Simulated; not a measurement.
KNaCl2: convergence with ecutrho ratio

Input of the first run (ecutrho ratio 4); the others differ in this setting and in those tied to it:

The input input.yaml:

```yaml
crystal:
  lattice:
    - [2.0863204489, 1.2045376728, 6.9494889109]
    - [-2.0863204489, 1.2045376728, 6.9494889109]
    - [0.0, -2.4090753456, 6.9494889109]
  atoms:
    - { symbol: K, position: [0.5, 0.5, 0.5] }
    - { symbol: Cl, position: [0.2595342, 0.2595342, 0.2595342] }
    - { symbol: Cl, position: [0.7404658, 0.7404658, 0.7404658] }
    - { symbol: Na, position: [0.0, 0.0, 0.0] }
hamiltonian:
  xc: pbesol
  pseudopotentials: { kind: paw }
kpoints:
  mp_grid: { grid: [6, 6, 6] }
scf:
  occupations: { method: fermi_dirac, width: 0.05 }
output:
  forces: true
  stress: true
  eigenvalues: true
basis:
  ecutrho_ratio: 4
```

Potentials or basis: built-in PAW.

Command:

```console
$ dft run input.yaml --threads 2 --pin off --max-ram 5632MiB --backend cpu --events-out ev --progress --plain --runs-dir out
```

The cell comes from a database or a generator and needn't be the stable form of this composition.

Hardware: 2 threads of Arm Neoverse V1, on a shared host.

| ecutrho ratio | energy less the tightest run, at zero smearing (meV/atom) | SCF cycles | CPU time (s) | peak memory (GiB) |
| --- | --- | --- | --- | --- |
| 4 | 0.00 | 6 | 3.7 | 0.36 |
| 5 | 0.00 | 7 | 4.2 | 0.38 |
| 6 | 0.00 | 7 | 4.4 | 0.4 |
| 8 | 0.00 | 7 | 4.7 | 0.44 |
| 10 | 0.00 | 7 | 4.8 | 0.5 |
| 12 | 0.00 | 7 | 5.4 | 0.55 |

Against the tightest run, the energy stays within 1 meV/atom from 4 on. The tightest run that finished is the yardstick and may itself not be fully converged.
